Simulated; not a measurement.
# LaGe (Cmcm): from the first guess to the electronic structure, part 2 of 2

Task: find the zero-pressure cell of LaGe (Cmcm) and describe its electrons.

DFT r²SCAN, scalar-relativistic, plane waves, PAW (the target; the first runs use scalar-relativistic PBE). Earlier steps stand in the parts before.

**7. The electronic structure**

Input file input.yaml:

```yaml
crystal:
  lattice:
    - [2.290618432, -6.9791947143, 0.0]
    - [2.290618432, 6.9791947143, 0.0]
    - [0.0, 0.0, 6.7466577208]
  atoms:
    - { symbol: La, position: [0.9539267849, 0.0460732151, 0.75] }
    - { symbol: La, position: [0.0460732151, 0.9539267849, 0.25] }
    - { symbol: La, position: [0.7736112524, 0.2263887476, 0.25] }
    - { symbol: La, position: [0.2263887476, 0.7736112524, 0.75] }
    - { symbol: Ge, position: [0.5998140013, 0.4001859987, 0.5569351028] }
    - { symbol: Ge, position: [0.4001859987, 0.5998140013, 0.0569351028] }
    - { symbol: Ge, position: [0.4001859987, 0.5998140013, 0.4430648972] }
    - { symbol: Ge, position: [0.5998140013, 0.4001859987, 0.9430648972] }
basis:
  ecutwfc: 500
  ecutrho_ratio: 4
kpoints:
  mp_grid: { grid: [8, 8, 4] }
  band_path:
    path:
      - [[0.0, 0.0, 0.0], [-0.5, 0.5, 0.0], [-0.27692991, 0.72307009, 0.0]]
      - [[0.27692991, 0.27692991, 0.0], [0.0, 0.0, 0.0], [0.0, 0.0, 0.5], [0.27692991, 0.27692991, 0.5]]
      - [[-0.27692991, 0.72307009, 0.5], [-0.5, 0.5, 0.5], [-0.5, 0.5, 0.0]]
      - [[0.0, 0.0, 0.0], [0.0, 0.5, 0.0], [0.0, 0.5, 0.5], [0.0, 0.0, 0.5], [-0.5, 0.5, 0.5]]
    npoints: 14
hamiltonian:
  xc: r2scan
scf:
  occupations: { method: gaussian, width: 0.05 }
  n_extra_bands: 33
output:
  forces: true
  stress: true
  eigenvalues: true
  populations: true
  hubbard: { sites: [{ species: La, l: f }] }
  dos: { projected: true, de: 0.02, nscf_kmesh: { grid: [12, 12, 6] } }
  bader: true
  write_density: true
  write_potential: true
  elf: true
  volumetric_format: npy
```

The run is started by

```sh
> dft run input.yaml --threads 4 --pin off --max-ram 8192MiB --backend cpu --events-out ev --progress --plain --runs-dir out
```

The program printed:

```text
Warning: RAYON_NUM_THREADS=4 ignored (pool sized by the plan → 4); use --threads N
La: projections on atomic orbitals take those of the free atom [Kr 4d10] 4f0 5s2 5p6 5d1 6s2, of charge +0.00 (hamiltonian.pseudopotentials.projection_atoms); the dataset's partial waves leave at most 1.9e-5 of an orbital's norm unspanned inside its sphere
scf.n_extra_bands = 33 over 50 filled bands (N_el = 100.0): the run solves 83 bands
Engine: dft, aarch64-unknown-linux-gnu
Pseudopotentials: kind: paw
Pseudopotential: La, paw, valence charge 11, recommended cutoff 500 eV (meta_gga), La.paw
Pseudopotential: Ge, paw, valence charge 14, recommended cutoff 500 eV (meta_gga), Ge.paw
Functional definition: r2SCAN
  parameter k0 = 0.174
  parameter k1 = 0.065
  parameter a1 = 4.9479
  exchange = r2scan_x(k0 = k0, k1 = k1, a1 = a1)
  correlation = r2scan_c
Crystal: 8 atoms, lattice volume = 215.713 Å³
Basis set: ecut = 500 eV, 5493 PW (Γ), exchange–correlation on 216×216×200 points (64 copies of the dense FFT grid, shifted against one another)
Bands: 83, of which v1, the nominal top of the filled ones, is band 50 counted from 1 (49 counted from 0)
Symmetry: 8 space group operations
Space group: Cmcm (ITA 63), of the structure as read, at distance tolerance 6.0e-5 Å
k-points: 63 of 256
Non-local potential: La, projectors of the file, l = 0: 3, l = 1: 2, l = 2: 2, l = 3: 3
Non-local potential: Ge, projectors of the file, l = 0: 2, l = 1: 2, l = 2: 3, l = 3: 1
PAW form: soft (Blöchl's): semilocal exchange-correlation on the pseudo side does not see the compensation charge
PAW frozen core: La, regenerated for the run's functional (the file was generated under x = pbe(κ = 0.804, μ = 0.2195149727645171), c = pbe(β = 0.06672455060314922))
PAW frozen core: Ge, regenerated for the run's functional (the file was generated under x = pbe(κ = 0.804, μ = 0.2195149727645171), c = pbe(β = 0.06672455060314922))
PAW one-centre angular grid: La, 974 points (default); XC on 160 Gauss nodes
PAW one-centre angular grid: Ge, 590 points (default); XC on 160 Gauss nodes
Initial density: superposition of atomic densities (neutral atoms: chi_scale 0, normalization atom), corrected by the library's trained network
Initial wavefunctions: pseudopotential atomic-orbital guess
Functional: x = r2scan, c = r2scan; τ floored in thin density (d = 2e-4 eV/Å³)
SCF iter   1: F=—  HF=-42277.688554 eV  |F-HF|=—  |Δ(HF+E_count)|=         —  Δρ=9.16e-3  dr2=3.64e-1  dr2_τ=1.93e-2  ethr=1.77e-3  ⟨swp⟩=5.3  Hψ=18737  notcnv=0  defer=152
preconditioner: auto → Kerker (q_TF=auto, 2.400 Å⁻¹)  [metal: Δε(μ)=0.010 eV  Ē_g=12.388 eV  σ=0.050 eV  W_gap=0.11  n_scr=52 (ndim 8)  ℏωp=18.2 eV  f_vac=0.000  D(μ)=5.36/eV (n_scr^D=36)]
SCF iter   2: F=—  HF=-42277.894052 eV  |F-HF|=—  |Δ(HF+E_count)|=   2.05e-1  Δρ=5.05e-3  dr2=1.32e-1  dr2_τ=1.39e-3  ethr=3.64e-4  ⟨swp⟩=3.0  Hψ=9517  notcnv=0  defer=1730
SCF iter   3: F=—  HF=-42277.871414 eV  |F-HF|=—  |Δ(HF+E_count)|=   2.26e-2  Δρ=2.04e-3  dr2=1.60e-2  dr2_τ=4.07e-4  ethr=1.32e-4  ⟨swp⟩=3.9  Hψ=7258  notcnv=0  defer=1730
SCF iter   4: F=—  HF=-42277.869118 eV  |F-HF|=—  |Δ(HF+E_count)|=   2.30e-3  Δρ=6.54e-4  dr2=1.19e-3  dr2_τ=3.75e-5  ethr=1.60e-5  ⟨swp⟩=2.2  Hψ=6793  notcnv=0  defer=1730
SCF iter   5: F=—  HF=-42277.869427 eV  |F-HF|=—  |Δ(HF+E_count)|=   3.09e-4  Δρ=2.85e-4  dr2=3.80e-4  dr2_τ=2.97e-6  ethr=1.19e-6  ⟨swp⟩=2.9  Hψ=8074  notcnv=0  defer=1730
SCF iter   6: F=—  HF=-42277.869526 eV  |F-HF|=—  |Δ(HF+E_count)|=   9.92e-5  Δρ=8.87e-5  dr2=4.78e-5  dr2_τ=2.46e-7  ethr=3.80e-7  ⟨swp⟩=2.0  Hψ=6407  notcnv=0  defer=1730
SCF iter   7: F=—  HF=-42277.869526 eV  |F-HF|=—  |Δ(HF+E_count)|=   6.26e-8  Δρ=3.94e-5  dr2=9.20e-6  dr2_τ=3.92e-8  ethr=4.78e-8  ⟨swp⟩=2.0  Hψ=6348  notcnv=0  defer=1730
SCF iter   8: F=—  HF=-42277.869526 eV  |F-HF|=—  |Δ(HF+E_count)|=   4.18e-7  Δρ=1.27e-5  dr2=7.65e-7  dr2_τ=4.73e-9  ethr=9.20e-9  ⟨swp⟩=2.8  Hψ=6667  notcnv=0  defer=1730
SCF iter   9: F=-42277.869526 eV  HF=-42277.869526 eV  |F-HF|=2.70e-9  |Δ(HF+E_count)|=   5.73e-8  Δρ=2.36e-6  dr2=2.26e-8  dr2_τ=3.37e-10  ethr=1.00e-10  ⟨swp⟩=13.0  Hψ=42898  notcnv=0
SCF 1 converged in 9 iterations: F = -42277.869526 eV  dr2 = 2.26e-8
NSCF: frozen V_eff on 158 k-points
NSCF: frozen V_eff on 172 k-points
SCF converged after 9 iterations
Free energy (F): -42277.869526 eV
Harris-Foulkes:  -42277.869526 eV  (|F-HF|=2.70e-9)
Internal energy: -42277.862859 eV  (E = F + TS)
E sigma→0 (E₀):  -42277.866192 eV
Entropy (-TS):   -0.006667 eV (-0.833 meV/atom)
Fermi energy:    11.422968 eV
--- Per-component energies (eV) ---
  E_band       = -632.574072
  E_kinetic    = 1214.544032
  E_local      = -11417.406080  (includes V_loc(G=0)·N_el)
  E_nonlocal   = 2049.800299
  E_hartree    = 4967.875150
  E_xc         = -807.918466
  E_vxc        = -916.516199  (∫ρ·V_xc dr)
  E_paw        = -29882.486730  (= ΣΔE_a)
  E_vpaw       = -1546.483199  (= ΣTr[D̂ρ^β])
  E_aug_tail   = 0.000074  (compensation charges beyond the density's cutoff)
  E_vtau       = 47.733314  (kinetic-family band-sum trace: ∫τ·v_τ [+ j·A + Jᵃ·Aᵃ] dr)
  E_ewald      = -8398.202125
  E_core_change = -4.069013  (= ΣΔE_core)
  E_smearing   = -0.006667  (= −TS)
  E_closure    = -0.000000  (closes the sum)
  Σ components = -42277.869526   (vs F -42277.869526, Δ=0.00e0)
--- Forces (eV/Å), atoms counted from 1 ---
  atom   1  La     0.00000000     0.00643633     0.00000000
  atom   2  La     0.00000000    -0.00643633     0.00000000
  atom   3  La     0.00000000     0.00887928     0.00000000
  atom   4  La     0.00000000    -0.00887928     0.00000000
  atom   5  Ge     0.00000000    -0.00392453     0.00255930
  atom   6  Ge     0.00000000     0.00392453     0.00255930
  atom   7  Ge     0.00000000     0.00392453    -0.00255930
  atom   8  Ge     0.00000000    -0.00392453    -0.00255930
  max |Σ_I F_I| component: 2.08e-17 eV/Å
--- Stress (GPa, compression-positive) ---
        0.013560       0.000000       0.000000
        0.000000       0.026147       0.000000
        0.000000       0.000000       0.013248
  P = ⅓ Tr σ = 0.0177 GPa (0.177 kbar)
--- Band table (eV; the first three rows and the last of 63) ---
  k-point 0: bands = ["-22.5193", "-22.4079", "-22.3861", "-22.3446", "-13.3566", "-13.3440", "-13.2988", "-13.2965", "-13.2643", "-13.2631", "-13.2577", "-13.2469", "-13.2260", "-13.2215", "-13.2183", "-13.2163", "-13.2025", "-13.2016", "-13.1943", "-13.1848", "-13.1816", "-13.1799", "-13.1599", "-13.1570", "-6.4130", "-6.2691", "-6.0914", "-5.8701", "-5.8075", "-5.7699", "-5.6005", "-5.5759", "-5.4806", "-5.4706", "-5.4228", "-5.3930", "0.8738", "2.7262", "3.8825", "4.7303", "7.3419", "7.4692", "9.2261", "9.4260", "9.6000", "9.8115", "10.0487", "10.3572", "10.5517", "11.3332", "11.7238", "12.1165", "12.5085", "12.5946", "12.8593", "12.8766", "13.0635", "13.1168", "13.1247", "13.4135", "13.4948", "13.5144", "13.5748", "13.6313", "13.6460", "13.6758", "13.6883", "13.8244", "13.8841", "13.8847", "13.9245", "13.9385", "13.9518", "13.9667", "13.9668", "13.9828", "13.9867", "14.0920", "14.1359", "14.1496", "14.2191", "14.2424", "14.2431"]
  k-point 1: bands = ["-22.5031", "-22.4243", "-22.3802", "-22.3509", "-13.3532", "-13.3437", "-13.3015", "-13.3014", "-13.2613", "-13.2571", "-13.2559", "-13.2440", "-13.2261", "-13.2234", "-13.2202", "-13.2200", "-13.2019", "-13.2015", "-13.1933", "-13.1864", "-13.1821", "-13.1810", "-13.1600", "-13.1579", "-6.3850", "-6.1623", "-6.1599", "-5.7920", "-5.7842", "-5.7519", "-5.6214", "-5.5982", "-5.5531", "-5.5288", "-5.4295", "-5.4234", "1.1138", "2.4117", "3.8798", "4.4641", "7.7738", "8.0921", "9.1852", "9.3919", "9.4107", "9.5321", "10.3471", "10.4945", "10.7311", "11.2327", "11.7165", "11.8013", "12.1560", "12.4717", "12.6805", "12.7400", "12.9088", "13.2719", "13.2752", "13.4327", "13.4752", "13.5216", "13.5671", "13.5914", "13.6960", "13.7425", "13.8117", "13.8456", "13.8531", "13.9017", "13.9117", "13.9365", "13.9588", "13.9760", "13.9878", "14.0049", "14.0153", "14.0440", "14.0546", "14.1285", "14.2375", "14.2456", "14.4408"]
  k-point 2: bands = ["-22.4638", "-22.4638", "-22.3657", "-22.3657", "-13.3464", "-13.3464", "-13.3049", "-13.3049", "-13.2580", "-13.2580", "-13.2435", "-13.2435", "-13.2261", "-13.2261", "-13.2239", "-13.2239", "-13.2013", "-13.2013", "-13.1901", "-13.1901", "-13.1823", "-13.1823", "-13.1594", "-13.1594", "-6.2948", "-6.2948", "-5.8694", "-5.8694", "-5.7405", "-5.7405", "-5.6393", "-5.6393", "-5.6384", "-5.6384", "-5.4248", "-5.4248", "1.7220", "1.7220", "4.0715", "4.0715", "8.6477", "8.6477", "9.1704", "9.1704", "9.2390", "9.2390", "10.5437", "10.5437", "10.8496", "10.8496", "11.6290", "11.6290", "12.2383", "12.2383", "12.8603", "12.8603", "12.9835", "12.9835", "13.2752", "13.2752", "13.4426", "13.4426", "13.5497", "13.5497", "13.7895", "13.7895", "13.8642", "13.8642", "13.8782", "13.8782", "13.9228", "13.9228", "13.9635", "13.9635", "14.0019", "14.0019", "14.0275", "14.0275", "14.0588", "14.0588", "14.3582", "14.3582", "14.4369"]
  k-point 62: bands = ["-22.4481", "-22.4481", "-22.3819", "-22.3819", "-13.3463", "-13.3463", "-13.3052", "-13.3052", "-13.2581", "-13.2581", "-13.2444", "-13.2444", "-13.2249", "-13.2249", "-13.2243", "-13.2243", "-13.2009", "-13.2009", "-13.1900", "-13.1900", "-13.1822", "-13.1822", "-13.1595", "-13.1595", "-6.1296", "-6.1296", "-5.8437", "-5.8437", "-5.7941", "-5.7941", "-5.6714", "-5.6714", "-5.6160", "-5.6160", "-5.5818", "-5.5818", "1.8353", "1.8353", "3.9335", "3.9335", "8.8452", "8.8452", "9.0582", "9.0582", "9.3923", "9.3923", "10.6644", "10.6644", "10.7275", "10.7275", "10.8447", "10.8447", "12.3810", "12.3810", "13.2167", "13.2167", "13.2772", "13.2772", "13.4210", "13.4210", "13.5018", "13.5018", "13.6080", "13.6080", "13.7602", "13.7602", "13.8713", "13.8713", "13.8911", "13.8911", "13.9117", "13.9117", "13.9440", "13.9440", "13.9782", "13.9782", "14.0402", "14.0402", "14.0617", "14.0617", "14.2909", "14.2909", "14.4187"]
--- Löwdin populations: 8 sites ---
  site symbol       q [e]
     0     La     10.6892
     1     La     10.6892
     2     La     10.7114
     3     La     10.7114
     4     Ge     14.2668
     5     Ge     14.2668
     6     Ge     14.2668
     7     Ge     14.2668
  spilling = 0.001317 (of n_electrons = 100.000000)
--- Bader charges: 8 sites ---
  site symbol  charge [e]  shift [e]
     0     La      1.2801     0.0000
     1     La      1.2801     0.0000
     2     La      1.2568     0.0000
     3     La      1.2568     0.0000
     4     Ge     -1.2684     0.0000
     5     Ge     -1.2685     0.0000
     6     Ge     -1.2684     0.0000
     7     Ge     -1.2685     0.0000
  estimated error of the sums over rays = 6.0e-4 e
--- Occupation matrices: 4 shells (Löwdin-built; ε = 2.00e-2, provisional) ---
  La0 f_4F: site group C2v (mm2)
  La0 f_4F -      Tr n = 0.0850  λ = 0.005 0.009 0.010 0.011 0.012 0.017 0.021  [7× z3 0.14 A1(0.29)]
  La1 f_4F: site group C2v (mm2)
  La1 f_4F -      Tr n = 0.0850  λ = 0.005 0.009 0.010 0.011 0.012 0.017 0.021  [7× z3 0.14 A1(0.29)]
  La2 f_4F: site group C2v (mm2)
  La2 f_4F -      Tr n = 0.0693  λ = 0.005 0.007 0.007 0.009 0.012 0.012 0.017  [7× z3 0.14 A1(0.29)]
  La3 f_4F: site group C2v (mm2)
  La3 f_4F -      Tr n = 0.0693  λ = 0.005 0.007 0.007 0.009 0.012 0.012 0.017  [7× z3 0.14 A1(0.29)]
  Tr n, λ and their labels are of the run-group-symmetrised matrices; stabiliser: 16 of 16 elements of G0×{1,Θ} (closed), max defect 1.4e-17 at τ = 4.2e-3
```

Run time: 2.6 min. Hardware: 4 threads of Arm Neoverse V1, shared host; peak memory 2.9 GiB.

Result: volume 26.964 Å³/atom, pressure 0.02 GPa, a metal on this mesh.

Levels next to the Fermi level at the named points, in eV from the Fermi level:

```tsv
point	filled	empty
Γ	-1.07 -0.87 -0.09	0.30 0.69 1.09
Y	-1.84 -1.51 -0.67	0.07 0.44 0.50
C0	-1.76 -1.01 -0.72	0.30 0.49 0.85
Σ0	-1.76 -1.01 -0.72	0.30 0.49 0.85
Z	-0.88 -0.57 -0.57	0.21 0.21 0.81
A0	-1.82 -0.40 -0.40	0.56 0.56 1.10
E0	-1.82 -0.40 -0.40	0.56 0.56 1.10
T	-0.69 -0.58 -0.58	0.96 0.96 1.79
S	-0.96 -0.37 -0.29	0.65 0.69 1.43
R	-1.90 -0.34 -0.34	0.66 0.66 1.18
```

Bands that cross the Fermi level on the path (counted from 0), with the number of crossings: 48: 4, 49: 11, 50: 3, 51: 3.

States per cell in windows of 1 eV (zero at the Fermi level), total and by projection:

```tsv
from	to	total	La 4f	La 5d	Ge 4p	Ge 4s
-7	-6	1.57	0.02	0.28	0.17	1.02
-6	-5	0.00	0.00	0.00	0.00	0.00
-5	-4	0.02	0.00	0.00	0.01	0.00
-4	-3	2.55	0.03	0.51	1.53	0.05
-3	-2	6.42	0.12	1.82	3.78	0.12
-2	-1	6.71	0.20	2.40	3.61	0.11
-1	0	4.08	0.20	2.61	0.97	0.04
0	1	4.93	0.57	3.21	0.76	0.06
1	2	10.96	5.52	3.64	1.04	0.25
```

Below -7 eV the file holds 6.0 more states, down to its end at -10 eV.

Axes a, b and c in the maps are those of this run's conventional cell (a, b, c = 4.581, 13.958, 6.747 Å).

Density in a lattice plane of the grid's cell (edges 13.96 and 6.75 Å, at 0.000 of the third edge), which holds La and Ge.

Values in e/Å³, 6 rows by 12 columns:
```
1.21 1.39 0.07 0.07 0.26 0.94 0.12 0.13 0.15 1.56 0.78 0.08
1.21 1.39 0.07 0.07 0.26 0.94 0.12 0.13 0.15 1.56 0.78 0.08
0.08 0.09 0.06 0.09 0.43 7.07 0.25 7.07 0.43 0.09 0.06 0.09
1.21 0.08 0.78 1.56 0.15 0.13 0.12 0.94 0.26 0.07 0.07 1.39
1.21 0.08 0.78 1.56 0.15 0.13 0.12 0.94 0.26 0.07 0.07 1.39
0.08 0.09 0.06 0.09 0.43 7.07 0.25 7.07 0.43 0.09 0.06 0.09
```
Columns run along the first of these edges and rows up along the second, over one cell in 12 and 6 even steps from the bottom left corner. Atoms in the plane (fractional): La at (0.05, 0.75), La at (0.95, 0.25), La at (0.23, 0.25), La at (0.77, 0.75), Ge at (0.40, 0.56), Ge at (0.60, 0.06), Ge at (0.60, 0.44), Ge at (0.40, 0.94).

ELF in the same plane.

Values, 6 rows by 12 columns:
```
0.84 0.81 0.12 0.42 0.48 0.31 0.31 0.49 0.17 0.76 0.75 0.13
0.84 0.81 0.12 0.42 0.48 0.31 0.31 0.49 0.17 0.76 0.75 0.13
0.04 0.14 0.10 0.12 0.53 0.08 0.56 0.08 0.53 0.12 0.10 0.14
0.84 0.13 0.75 0.76 0.17 0.49 0.31 0.31 0.48 0.42 0.12 0.81
0.84 0.13 0.75 0.76 0.17 0.49 0.31 0.31 0.48 0.42 0.12 0.81
0.04 0.14 0.10 0.12 0.53 0.08 0.56 0.08 0.53 0.12 0.10 0.14
```
Columns run along the first of these edges and rows up along the second, over one cell in 12 and 6 even steps from the bottom left corner. Atoms in the plane (fractional): La at (0.05, 0.75), La at (0.95, 0.25), La at (0.23, 0.25), La at (0.77, 0.75), Ge at (0.40, 0.56), Ge at (0.60, 0.06), Ge at (0.60, 0.44), Ge at (0.40, 0.94).

Both are smooth fields of the valence electrons: close to the nuclei they are not physical.

Maxima of ELF outside the ion cores: 0.74 beside Ge, off the lines to its neighbours, 1.3 Å from Ge; 0.59 on the Ge–Ge line, 1.3 Å from Ge.

**8. What came out**

The summary covers parts 1 to 2. Changes of volume or cell count from the first structure of part 1.

| quantity | value |
| --- | --- |
| space group | Cmcm (No. 63) |
| conventional cell | a = 4.581 Å, b = 13.958 Å, c = 6.747 Å, α = 90.00°, β = 90.00°, γ = 90.00° |
| volume | 26.964 Å³/atom |
| pressure | 0.02 GPa |
| gap | none (metal) |
| states at the Fermi level | 4.9 per eV per cell |
| Bader charges | La +1.28, +1.26; Ge -1.27 e |
| highest ELF outside the cores | 0.74, about 1.3 Å from Ge |

What this shows: Over the 4 runs shown the cell moved from 26.72 to 26.96 Å³/atom, a change of +0.9 %, where the pressure is zero within 0.02 GPa. Bands cross the Fermi level, so it is a metal at this level; the largest share of the states at the Fermi level is La 5d (70 % of the projected weight). La gives up the most charge, +1.28 e by Bader's partition.
